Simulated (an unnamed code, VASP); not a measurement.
**TePb: VASP beside the unnamed code**

Aim: how closely do two programs agree when they are given the same cell, functional and k mesh? The cell comes out of the VASP series on this material, whose earlier steps may have relaxed, scaled or displaced it; both programs get it as it stands.

Program: the unnamed code. Level of theory: plane waves, with VASP 6.6.1 beside it; single point at PBEsol, band structure at PBEsol, spin-orbit coupling and band structure at PBEsol. Results are calculated unless marked as measured.

**1. The starting structure**

Symmetry: Fm-3m, No. 225, cubic system. Conventional cell: a = 6.462 Å, b = 6.462 Å, c = 6.462 Å, α = 90.00°, β = 90.00°, γ = 90.00°. Nearest to Te lie 6 Pb at 3.23 Å. Nearest to Pb lie 6 Te at 3.23 Å. Farther neighbours and most contacts between anions are not listed.

Structure file:

```cif
data_structure
_symmetry_space_group_name_H-M 'Fm-3m'
_symmetry_Int_Tables_number 225
_cell_length_a 6.4620
_cell_length_b 6.4620
_cell_length_c 6.4620
_cell_angle_alpha 90.000
_cell_angle_beta 90.000
_cell_angle_gamma 90.000
_cell_volume 269.84
loop_
_atom_site_label
_atom_site_type_symbol
_atom_site_symmetry_multiplicity
_atom_site_Wyckoff_symbol
_atom_site_fract_x
_atom_site_fract_y
_atom_site_fract_z
_atom_site_occupancy
Te1 Te 4 b 0.50000 0.00000 0.00000 1
Pb1 Pb 4 a 0.00000 0.00000 0.00000 1
```

**2. The unnamed code: single point, PBEsol**

The unnamed code runs on its default PAW (the set named soft_2) files.

A single point gives forces, pressure and levels at one fixed geometry, so differences don't come from the geometry; what else differs is listed under the comparison.

The input, input.yaml:

```yaml
crystal:
  lattice:
    - [0.0, 3.231, 3.231]
    - [3.231, 0.0, 3.231]
    - [3.231, 3.231, 0.0]
  atoms:
    - { symbol: Te, position: [0.5, 0.5, 0.5] }
    - { symbol: Pb, position: [0.0, 0.0, 0.0] }
hamiltonian:
  xc: pbesol
  pseudopotentials: { kind: paw }
kpoints:
  mp_grid: { grid: [8, 8, 8] }
scf:
  occupations: { method: gaussian, width: 0.02 }
  n_extra_bands: 4
output:
  forces: true
  stress: true
  eigenvalues: true
  write_density: true
  write_potential: true
  elf: true
  volumetric_format: npy
```

Started as:

```sh
> dft run input.yaml --threads 2 --pin off --max-ram 4608MiB --backend cpu --events-out ev --progress --plain --runs-dir out
```

Numbers of over 12 decimals in the logs are rounded to 6 here.

The log of the run:

```text
scf.n_extra_bands = 4 over 15 filled bands (N_el = 30.0): the run solves 19 bands
Engine: dft, aarch64-unknown-linux-gnu
Pseudopotentials: kind: paw
Pseudopotential: Te, paw, valence charge 16, recommended cutoff 420 eV (normal), Te.paw
Pseudopotential: Pb, paw, valence charge 14, recommended cutoff 420 eV (normal), Pb.paw
Functional definition: PBEsol
  exchange = pbesol_x
  correlation = pbesol_c
Crystal: 2 atoms, lattice volume = 67.459 Å³
Basis set: ecut = 420 eV, 1363 PW (Γ), exchange–correlation on 64×64×64 points (8 copies of the dense FFT grid, shifted against one another)
Bands: 19, of which v1, the nominal top of the filled ones, is band 15 counted from 1 (14 counted from 0)
Symmetry: 48 space group operations
Space group: Fm-3m (ITA 225), of the structure as read, at distance tolerance 4.1e-5 Å
k-points: 29 of 512
Non-local potential: Te, projectors of the file, l = 0: 2, l = 1: 2, l = 2: 2, l = 3: 2
Non-local potential: Pb, projectors of the file, l = 0: 2, l = 1: 2, l = 2: 2, l = 3: 2
PAW form: soft (Blöchl's): semilocal exchange-correlation on the pseudo side does not see the compensation charge
PAW frozen core: Te, regenerated for the run's functional, and the local potential with it (the file was generated under x = pbe(κ = 0.804, μ = 0.219515), c = pbe(β = 0.066725))
PAW frozen core: Pb, regenerated for the run's functional, and the local potential with it (the file was generated under x = pbe(κ = 0.804, μ = 0.219515), c = pbe(β = 0.066725))
PAW one-centre angular grid: Te, 590 points (default); XC on 64 Gauss nodes
PAW one-centre angular grid: Pb, 590 points (default); XC on 64 Gauss nodes
Initial density: superposition of atomic densities (neutral atoms: chi_scale 0, normalization atom), corrected by the library's trained network
Initial wavefunctions: pseudopotential atomic-orbital guess
Functional: x = pbesol(κ = 0.804, μ = 0.123457), c = pbesol(β = 0.046)
SCF iter   1: F=—  HF=-18657.192733 eV  |F-HF|=—  |Δ(HF+E_count)|=         —  Δρ=2.11e-3  dr2=5.03e-3  ethr=1.77e-3  ⟨swp⟩=6.8  Hψ=2901  notcnv=0
preconditioner: auto → none  [insulator: Δε(μ)=0.648 eV  Ē_g=14.644 eV  σ=0.020 eV  W_gap=1.00  n_scr=14 (ndim 8)  ℏωp=20.2 eV  f_vac=0.014  D(μ)=0.00/eV (n_scr^D=0)  ε∞_Penn≈2.9]
SCF iter   2: F=—  HF=-18657.189089 eV  |F-HF|=—  |Δ(HF+E_count)|=   3.64e-3  Δρ=8.65e-4  dr2=5.41e-4  ethr=1.68e-5  ⟨swp⟩=3.2  Hψ=1313  notcnv=0
SCF iter   3: F=—  HF=-18657.188990 eV  |F-HF|=—  |Δ(HF+E_count)|=   9.88e-5  Δρ=3.04e-4  dr2=5.32e-5  ethr=1.80e-6  ⟨swp⟩=2.0  Hψ=844  notcnv=0
SCF iter   4: F=—  HF=-18657.189007 eV  |F-HF|=—  |Δ(HF+E_count)|=   1.64e-5  Δρ=1.51e-4  dr2=1.34e-5  ethr=1.77e-7  ⟨swp⟩=1.0  Hψ=553  notcnv=0
SCF iter   5: F=—  HF=-18657.189011 eV  |F-HF|=—  |Δ(HF+E_count)|=   4.03e-6  Δρ=3.21e-5  dr2=6.03e-7  ethr=4.48e-8  ⟨swp⟩=2.0  Hψ=653  notcnv=0
SCF iter   6: F=-18657.189011 eV  HF=-18657.189011 eV  |F-HF|=1.76e-9  |Δ(HF+E_count)|=   1.86e-7  Δρ=3.48e-6  dr2=6.25e-9  ethr=3.33e-10  ⟨swp⟩=10.5  Hψ=4211  notcnv=0
SCF 1 converged in 6 iterations: F = -18657.189011 eV  dr2 = 6.25e-9
  greatest PAW one-centre occupation: 0.998 electrons in one spin orbital (limit 2), on the Te atom at site 0 (counted from 0), in its partial waves of l = 2
SCF converged after 6 iterations
Free energy (F): -18657.189011 eV
Harris-Foulkes:  -18657.189011 eV  (|F-HF|=1.76e-9)
Internal energy: -18657.189011 eV  (E = F + TS)
E sigma→0 (E₀):  -18657.189011 eV
Fermi energy:    8.867200 eV
--- Per-component energies (eV) ---
  E_band       = -320.180450
  E_kinetic    = 468.600608
  E_local      = -2389.137915  (includes V_loc(G=0)·N_el)
  E_nonlocal   = 44.283124
  E_hartree    = 1253.326808
  E_xc         = -342.745839
  E_vxc        = -237.257097  (∫ρ·V_xc dr)
  E_paw        = -14839.033416  (= ΣΔE_a)
  E_vpaw       = -713.324112  (= ΣTr[D̂ρ^β])
  E_aug_tail   = -0.000149  (compensation charges beyond the density's cutoff)
  E_ewald      = -2852.919164
  E_core_change = 0.436932  (= ΣΔE_core)
  E_smearing   = -0.000000  (= −TS)
  E_closure    = 0.000000  (closes the sum)
  Σ components = -18657.189011   (vs F -18657.189011, Δ=0.00e0)
--- Forces (eV/Å), atoms counted from 1 ---
  atom   1  Te     0.00000000    -0.00000000    -0.00000000
  atom   2  Pb    -0.00000000     0.00000000    -0.00000000
  max |Σ_I F_I| component: 3.35e-29 eV/Å
--- Stress (GPa, compression-positive) ---
       -0.388423      -0.000000      -0.000000
       -0.000000      -0.388423      -0.000000
       -0.000000      -0.000000      -0.388423
  P = ⅓ Tr σ = -0.3884 GPa (-3.884 kbar)
--- Band table (eV; the first three rows and the last of 29) ---
  k-point 0: bands = [... 11 lower, 2.9211, 7.1976, 7.1976, 7.1976, 12.5912, 12.5912, 12.5912, 14.3139]
  k-point 1: bands = [... 11 lower, 2.4870, 7.2372, 7.2372, 7.4369, 11.7988, 11.9962, 11.9962, 14.1178]
  k-point 2: bands = [... 11 lower, 1.5118, 7.3608, 7.3608, 7.8770, 10.6079, 10.9672, 10.9672, 14.4161]
  k-point 28: bands = [... 11 lower, 0.5501, 4.7320, 4.7320, 8.1898, 10.1739, 13.7137, 13.7137, 15.3517]
```

Run time: 3 s. Hardware: 2 threads of Arm Neoverse N1, shared host; peak memory 0.34 GiB; 5.3 s of CPU time.

Reading the cycles: dr2 is the Hartree energy of the density residual (eV), the measure of convergence; HF is the Harris–Foulkes estimate of the energy, which meets the free energy F at convergence.

The run ends at a pressure of -0.39 GPa.

**3. VASP: single point, PBEsol**

The same cell, functional, mesh and smearing now go to VASP, with its own data sets and cutoff.

Lines of VASP's logs that name or quote its potential files are left out.

The input, INCAR:

```
SYSTEM = TePb
PREC = Accurate
ENCUT = 400
EDIFF = 1E-08
NELM = 100
ISMEAR = 0
SIGMA = 0.02
LREAL = .FALSE.
ALGO = Normal
GGA = PS
NBANDS = 16
LORBIT = 11
LWAVE = .FALSE.
LCHARG = .FALSE.
KPAR = 4
```

The input, POSCAR:

```
TePb
1.0
    0.0000000000      3.2310000000      3.2310000000
    3.2310000000      0.0000000000      3.2310000000
    3.2310000000      3.2310000000      0.0000000000
Te Pb
1 1
Direct
    0.5000000000      0.5000000000      0.5000000000
    0.0000000000      0.0000000000      0.0000000000
```

The input, KPOINTS:

```
Automatic mesh
0
Gamma
8 8 8
0 0 0
```

The input, KPOINTS_OPT:

```
points round the band edges
26
Reciprocal
  0.5000000000   0.5000000000   0.5000000000 1
  0.5000000000   0.0000000000   0.0000000000 1
  0.5000000000   0.4958861630   0.4958861630 1
  0.5000000000   0.5041138370   0.5041138370 1
  0.4958861630   0.5000000000   0.4958861630 1
  0.5041138370   0.5000000000   0.5041138370 1
  0.4958861630   0.4958861630   0.5000000000 1
  0.5041138370   0.5041138370   0.5000000000 1
  0.5000000000   0.4845731114   0.4845731114 1
  0.5000000000   0.5154268886   0.5154268886 1
  0.4845731114   0.5000000000   0.4845731114 1
  0.5154268886   0.5000000000   0.5154268886 1
  0.4845731114   0.4845731114   0.5000000000 1
  0.5154268886   0.5154268886   0.5000000000 1
  0.5000000000  -0.0041138370  -0.0041138370 1
  0.5000000000   0.0041138370   0.0041138370 1
  0.4958861630   0.0000000000  -0.0041138370 1
  0.5041138370   0.0000000000   0.0041138370 1
  0.4958861630  -0.0041138370   0.0000000000 1
  0.5041138370   0.0041138370   0.0000000000 1
  0.5000000000  -0.0154268886  -0.0154268886 1
  0.5000000000   0.0154268886   0.0154268886 1
  0.4845731114   0.0000000000  -0.0154268886 1
  0.5154268886   0.0000000000   0.0154268886 1
  0.4845731114  -0.0154268886   0.0000000000 1
  0.5154268886   0.0154268886   0.0000000000 1
```

The projector-augmented-wave data sets are Te and Pb_d (PBE family, release 64).

Started as:

```sh
> mpirun -np 4 vasp_std
```

The log of the run:

```text
[banner, memory and clock lines left out]
running    4 mpi-ranks, on    1 nodes
 distrk:  each k-point on    1 cores,    4 groups
 distr:  one band on    1 cores,    1 groups

 POSCAR found type information on POSCAR TePb
 POSCAR found :  2 types and       2 ions
|                                                                             |
|               ----> ADVICE to this user running VASP <----                  |
|                                                                             |
|     You enforced a specific xc type in the INCAR file but a different       |
|     [... a line on the potential file left out ...]
|     I HOPE YOU KNOW WHAT YOU ARE DOING!                                     |
|                                                                             |

 LDA part: xc-table for (Slater+PW92), standard interpolation
 POSCAR, INCAR and KPOINTS ok, starting setup
 FFT: planning ... GRIDC
 FFT: planning ... GRID_SOFT
 FFT: planning ... GRID
 WAVECAR not read
 entering main loop
       N       E                     dE             d eps       ncg     rms          rms(c)
DAV:   1     0.142303405433E+03    0.14230E+03   -0.79316E+03   928   0.993E+02
DAV:   2     0.641410083404E+00   -0.14166E+03   -0.13823E+03  1040   0.284E+02
DAV:   3    -0.816501680264E+01   -0.88064E+01   -0.87862E+01  1208   0.782E+01
DAV:   4    -0.837116252500E+01   -0.20615E+00   -0.20611E+00  1208   0.146E+01
DAV:   5    -0.837913936759E+01   -0.79768E-02   -0.79766E-02  1288   0.228E+00    0.335E+00
DAV:   6    -0.826396548336E+01    0.11517E+00   -0.26213E-01  1336   0.398E+00    0.208E+00
DAV:   7    -0.825807251678E+01    0.58930E-02   -0.73550E-02  1240   0.147E+00    0.873E-01
DAV:   8    -0.825839168597E+01   -0.31917E-03   -0.81205E-03  1128   0.935E-01    0.112E-01
DAV:   9    -0.825833165708E+01    0.60029E-04   -0.95232E-04  1472   0.308E-01    0.365E-02
DAV:  10    -0.825833639049E+01   -0.47334E-05   -0.80941E-05  1160   0.756E-02    0.220E-02
DAV:  11    -0.825833896882E+01   -0.25783E-05   -0.13708E-05  1280   0.246E-02    0.924E-03
DAV:  12    -0.825833899986E+01   -0.31046E-07   -0.72770E-07  1144   0.889E-03    0.539E-03
DAV:  13    -0.825833884667E+01    0.15319E-06   -0.95060E-08  1256   0.253E-03    0.210E-03
DAV:  14    -0.825833887725E+01   -0.30575E-07   -0.54276E-08  1168   0.231E-03    0.703E-04
DAV:  15    -0.825833887816E+01   -0.91109E-09   -0.47948E-09   776   0.623E-04
   1 F= -.82583389E+01 E0= -.82583389E+01  d E =-.590041E-25
 Start KPOINTS_OPT (optional k-point list driver)
k-point batch [1-26\26]
       N       E                     dE             ncg
DAV:   1     0.137194172892E+04   -0.10848E+05      840
DAV:   2    -0.212992622894E+04   -0.35019E+04      968
DAV:   3    -0.236216984230E+04   -0.23224E+03     1016
DAV:   4    -0.236812803991E+04   -0.59582E+01     1248
DAV:   5    -0.236833080240E+04   -0.20276E+00     1080
DAV:   6    -0.236833997566E+04   -0.91733E-02     1280
DAV:   7    -0.236834004707E+04   -0.71409E-04     1096
DAV:   8    -0.236834004833E+04   -0.12601E-05     1288
DAV:   9    -0.236834004834E+04   -0.86629E-08      920
```

Parts of OUTCAR (step 3):

```text
ion  position               nearest neighbor table
   1  0.500  0.500  0.500-   2 3.23   2 3.23   2 3.23   2 3.23   2 3.23   2 3.23
   2  0.000  0.000  0.000-   1 3.23   1 3.23   1 3.23   1 3.23   1 3.23   1 3.23

  LATTYP: Found a face centered cubic cell.
 ALAT       =     6.4620000000

 Subroutine GETGRP returns: Found 48 space group operations
 (whereof 48 operations were pure point group operations)

The static configuration has the point symmetry O_h .

 Found     29 irreducible k-points:

   k-points           NKPTS =     29   k-points in BZ     NKDIM =     29   number of bands    NBANDS=     16

   dimension x,y,z NGX =    30 NGY =   30 NGZ =   30
   dimension x,y,z NGXF=    60 NGYF=   60 NGZF=   60

   ENCUT  =  400.0 eV  29.40 Ry    5.42 a.u.   7.45  7.45  7.45*2*pi/ulx,y,z

   NELECT =      20.0000    total number of electrons

 k-points in reciprocal lattice and weights: Automatic mesh
   0.00000000  0.00000000  0.00000000       0.002
   0.12500000  0.00000000  0.00000000       0.016
   0.25000000  0.00000000  0.00000000       0.016
   0.37500000  0.00000000  0.00000000       0.016
   0.50000000  0.00000000  0.00000000       0.008
   0.12500000  0.12500000  0.00000000       0.012
   0.25000000  0.12500000  0.00000000       0.047
   0.37500000  0.12500000  0.00000000       0.047
   0.50000000  0.12500000  0.00000000       0.047
[...]
-0.37500000  0.50000000  0.12500000       0.023
  -0.25000000  0.50000000  0.25000000       0.012

 average (electrostatic) potential at core
       1 -88.1350       2 -91.4709

 E-fermi :   5.5986

 k-point     1 :       0.0000    0.0000    0.0000
  band No.  band energies     occupation
    ...
      6      -6.5734      2.00000
      7      -0.1546      2.00000
      8       4.1269      2.00000
      9       4.1269      2.00000
     10       4.1269      2.00000
     11       9.5176      0.00000
     12       9.5176      0.00000
     13       9.5176      0.00000
     14      11.2179      0.00000
     15      11.2179      0.00000
    ...

 k-point     2 :       0.1250    0.0000    0.0000
  band No.  band energies     occupation
    ...
      6      -6.4391      2.00000
      7      -0.5892      2.00000
      8       4.1666      2.00000
      9       4.1666      2.00000
     10       4.3657      2.00000
     11       8.7243      0.00000
     12       8.9204      0.00000
     13       8.9204      0.00000
     14      11.0319      0.00000
     15      11.5131      0.00000
    ...

 k-point     3 :       0.2500    0.0000    0.0000
  band No.  band energies     occupation
    ...
      6      -6.0526      2.00000
      7      -1.5663      2.00000
      8       4.2905      2.00000
      9       4.2905      2.00000
     10       4.8045      2.00000
     11       7.5336      0.00000
     12       7.8905      0.00000
     13       7.8905      0.00000
     14      11.3351      0.00000
     15      12.3146      0.00000
    ...

  Total       -0.1713350     -0.1713350     -0.1713350     -0.0000000     -0.0000000     -0.0000000
  in kB       -4.0692641     -4.0692641     -4.0692641     -0.0000000     -0.0000000     -0.0000000
  external PRESSURE =      -4.0692641 kB  Pullay stress =       0.0000000 kB

  energy-cutoff  :      400.00
  volume of cell :       67.46
      direct lattice vectors                 reciprocal lattice vectors
     0.000000000  3.231000000  3.231000000    -0.154750851  0.154750851  0.154750851
     3.231000000  0.000000000  3.231000000     0.154750851 -0.154750851  0.154750851
     3.231000000  3.231000000  0.000000000     0.154750851  0.154750851 -0.154750851

 POSITION                                       TOTAL-FORCE (eV/Angst)
 -----------------------------------------------------------------------------------
      3.23100      3.23100      3.23100         0.000000     -0.000000     -0.000000
      0.00000      0.00000      0.00000        -0.000000      0.000000      0.000000
 -----------------------------------------------------------------------------------
    total drift:                               -0.000000      0.000000      0.000000

  FREE ENERGIE OF THE ION-ELECTRON SYSTEM (eV)
  ---------------------------------------------------
  free  energy   TOTEN  =        -8.2583388782 eV

  energy  without entropy=       -8.2583388782  energy(sigma->0) =       -8.25833888

 total charge
# of ion       s       p       d       tot
------------------------------------------
    1        1.376   1.987   0.019   3.381
    2        1.448   0.583   9.830  11.861
--------------------------------------------------
tot          2.825   2.569   9.849  15.243

[... 3 further parts left out ...]
```

The run ends at a pressure of -0.41 GPa.

**4. Comparison**

Known differences besides the PAW data sets themselves: the data sets hold 30 valence electrons in the unnamed code (default PAW (the set named soft_2) files) and 20 in VASP; the cutoff is 420 eV in the unnamed code and 400 eV in VASP; the unnamed code makes its cores anew for this functional, VASP keeps those of its PBE data sets; VASP leaves aspherical gradient terms in its spheres out (LASPH is not set), the unnamed code keeps them. Total energies have different zeros and are not compared.

Compared:

```tsv
quantity	unnamed code	VASP	difference
pressure (GPa)	-0.39	-0.41	+0.02
gap on the k mesh (eV)	0.665	0.668	-0.003
```

The unnamed code's pressure holds a Pulay correction of 0.02 GPa; VASP's holds none.

**5. The unnamed code: band structure, PBEsol, spin-orbit coupling**

The same path points are solved in both programs, so levels can be compared one by one.

The cell comes out of the VASP series on this material, whose earlier steps may have relaxed, scaled or displaced it; both programs get it as it stands.

The input, input.yaml:

```yaml
crystal:
  lattice:
    - [0.0, 3.231, 3.231]
    - [3.231, 0.0, 3.231]
    - [3.231, 3.231, 0.0]
  atoms:
    - { symbol: Te, position: [0.5, 0.5, 0.5] }
    - { symbol: Pb, position: [0.0, 0.0, 0.0] }
hamiltonian:
  xc: pbesol
  pseudopotentials: { kind: paw_fr }
magnetization:
  noncollinear: true
  spin_orbit: true
kpoints:
  mp_grid: { grid: [8, 8, 8] }
  band_path:
    path:
      - [0.0, 0.0, 0.0]
      - [0.16667, 0.0, 0.16667]
      - [0.33333, 0.0, 0.33333]
      - [0.5, 0.0, 0.5]
      - [0.5, 0.08333, 0.58333]
      - [0.5, 0.18333, 0.68333]
      - [0.5, 0.25, 0.75]
      - [0.45, 0.3, 0.75]
      - [0.40833, 0.34167, 0.75]
      - [0.35, 0.35, 0.7]
      - [0.225, 0.225, 0.45]
      - [0.075, 0.075, 0.15]
      - [0.03333, 0.03333, 0.03333]
      - [0.23333, 0.23333, 0.23333]
      - [0.4, 0.4, 0.4]
      - [0.51667, 0.46667, 0.51667]
      - [0.55833, 0.38333, 0.55833]
      - [0.60833, 0.28333, 0.60833]
      - [0.60833, 0.25, 0.64167]
      - [0.55833, 0.25, 0.69167]
      - [0.51667, 0.25, 0.73333]
      - [0.5, 0.3, 0.7]
      - [0.5, 0.38333, 0.61667]
      - [0.5, 0.48333, 0.51667]
      - [0.475, 0.475, 0.55]
      - [0.425, 0.425, 0.65]
      - [0.38333, 0.38333, 0.73333]
      - [0.59167, 0.18333, 0.59167]
      - [0.55, 0.1, 0.55]
      - [0.5, 0.0, 0.5]
    npoints: 1
scf:
  occupations: { method: gaussian, width: 0.02 }
  n_extra_bands: 14
output:
  forces: true
  stress: true
  eigenvalues: true
```

Started as:

```sh
> dft run input.yaml --threads 2 --pin off --max-ram 4608MiB --backend cpu --events-out ev --progress --plain --runs-dir out
```

The log of the run:

```text
[...]
non-collinear run that drives no moment, with spin-orbit: no starting moment large enough to seed its density (crystal.atoms[].spin), no starting occupations that ask for one, no magnetisation constraint and no magnetic field, so the semilocal B_xc is pinned to zero
Crystal: 2 atoms, lattice volume = 67.459 Å³
[...]
k-point 1: bands = [... 26 lower, 7.5232, 7.5232, 7.6604, 7.6604, 10.6227, 10.6227, 12.3319, 12.3319, ... 10 higher]
  k-point 2: bands = [... 26 lower, 7.6196, 7.6196, 8.0077, 8.0077, 9.7336, 9.7336, 11.0991, 11.0991, ... 10 higher]
  k-point 28: bands = [... 26 lower, 4.6700, 4.6700, 8.1391, 8.1391, 9.9861, 9.9861, 13.6225, 13.6225, ... 10 higher]
[key lines of the parts left out:]
SCF converged after 7 iterations
Magnetization: |M| = 0.0000 μB,  M = (+0.0000, +0.0000, +0.0000) μB
Free energy (F): -18697.489760 eV
Fermi energy:    8.534825 eV
P = ⅓ Tr σ = -0.6399 GPa (-6.399 kbar)
```

Elapsed: 27 s, on 2 threads; peak memory 0.57 GiB; 53 s of CPU time.

(Part 1 of 2 ends here.)

[Lines on the potential files, build, host, timing and source positions are cut from VASP's logs without a mark.]

[Logs are printed without paths, hosts, clocks, repeated set-up lines and the standing remarks that a program may print on its own settings, such as how far it seeks lower states.]

[Hosts, paths, dates, database ids (printed as entryN), source tags and the programs' standing remarks are cut or masked in the printed files.]
